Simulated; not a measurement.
**CaF₂: checking dH/dP = V**

Method: DFT LDA, scalar-relativistic, plane waves, PAW. Settings: 420 eV cutoff, 4×6×4 k-mesh, Gaussian smearing of 0.02 eV, no spin polarisation.

The relaxed crystal:

```
Ca F
1.0
     5.79589    0.00000    0.00000
     0.00000    3.47858    0.00000
     0.00000    0.00000    6.83604
Ca F
4 8
Cartesian
  1.4436 0.8696 6.0649
  4.3523 2.6089 0.7711
  4.3415 0.8696 4.1891
  1.4544 2.6089 2.6469
  2.7658 0.8696 1.1330
  3.0301 2.6089 5.7030
  5.6638 0.8696 2.2850
  0.1321 2.6089 4.5511
  3.7260 2.6089 2.9187
  2.0699 0.8696 3.9173
  0.8280 2.6089 0.4993
  4.9679 0.8696 6.3367
```

Cell and atoms were relaxed at each target pressure within the start's symmetry (Pnma), at zero temperature; other phases can be more stable under pressure. H = E + PV with P the target; E is the free energy at the smearing used, whose derivative the pressure is, per atom and counted from zero pressure. The mesh named is that at zero pressure; some other pressures ran on another.

```
P (GPa) V (Å³/atom) E − E0 (meV) H − H0 (meV)
      0       11.485           0.0           0.0
      3       11.166           2.9         211.9
      8       10.731          17.6         553.4
     15       10.255          51.4        1011.5
     30        9.504         154.7        1934.3
```

Question: Thermodynamics gives dH/dP = V along a relaxed path. Integrate V over P by the trapezoid rule and compare with the computed enthalpies.

Answer: With 1 eV/Å³ = 160.22 GPa, each step adds the mean volume times ΔP / 160.22:
```tsv
P (GPa)	∫V dP (meV)	H − H0 (meV)	difference (meV)
3	212.1	211.9	0.1
8	553.7	553.4	0.3
15	1012.2	1011.5	0.7
30	1937.2	1934.3	2.8
```

V(P) curves upward, so the trapezoid rule runs high; integrating a smooth curve through the same points puts that excess at about 2.8 meV at 30 GPa, against the 2.8 meV found.

Question: At 30 GPa, how much of the enthalpy change is stored energy and how much is the PV term?

Answer: E rises by 155 meV/atom and PV is 30 × 9.504 / 160.22 = 1780 meV/atom, so PV makes 92 % of ΔH. So between rival structures at high pressure a small difference in volume can outweigh the difference in energy: 1 % of this volume is worth 17.8 meV/atom at this pressure.

Question: What bulk modulus do the lowest pressures give, and how is the compression shared among the axes?

Answer: From the pressures that the runs reached, -3.00 GPa (11.883 Å³) and 2.99 GPa (11.166 Å³), B = −ΔP/Δln V = 5.99 / 0.0622 = 96 GPa, a mean over that range. The linear compressibilities −Δln(length)/ΔP are 3.41 along a, 4.26 along b, 2.71 along c (in TPa⁻¹). With fixed angles they add up to 1/B: 10.39 against 10.39. Softest: b, at 41 % of the volume change per axis.

Question: The gap is 7.785 eV at -3.00 GPa and 8.032 eV at 2.99 GPa. What pressure coefficient and volume deformation potential follow?

Answer: dE_g/dP = 41.2 meV/GPa, and a_V = dE_g/d ln V = −B dE_g/dP = -3.97 eV. A gap that opens under pressure, with a_V of several eV below zero, is what an s-like antibonding conduction edge gives, since compression pushes it up. If the edges move to other points of the zone within the range, this is a mean of two slopes. Gaps are Kohn–Sham gaps over the whole zone.

This form isn't the usual stable structure of the compound.

Run times: 11 of the runs behind this (inputs of 12 atoms) took 21 to 68 s of wall time each (median 30 s), on 2 threads of virtual AMD Turin (Zen 5). Of these: LDA cell relaxation, 68 s. Launch command: `dft run input.yaml --threads 2 --pin off --max-ram 5120MiB --backend cpu --events-out ev --progress --plain --runs-dir out`. The hosts were shared, so the times are rough. The program was a development build.
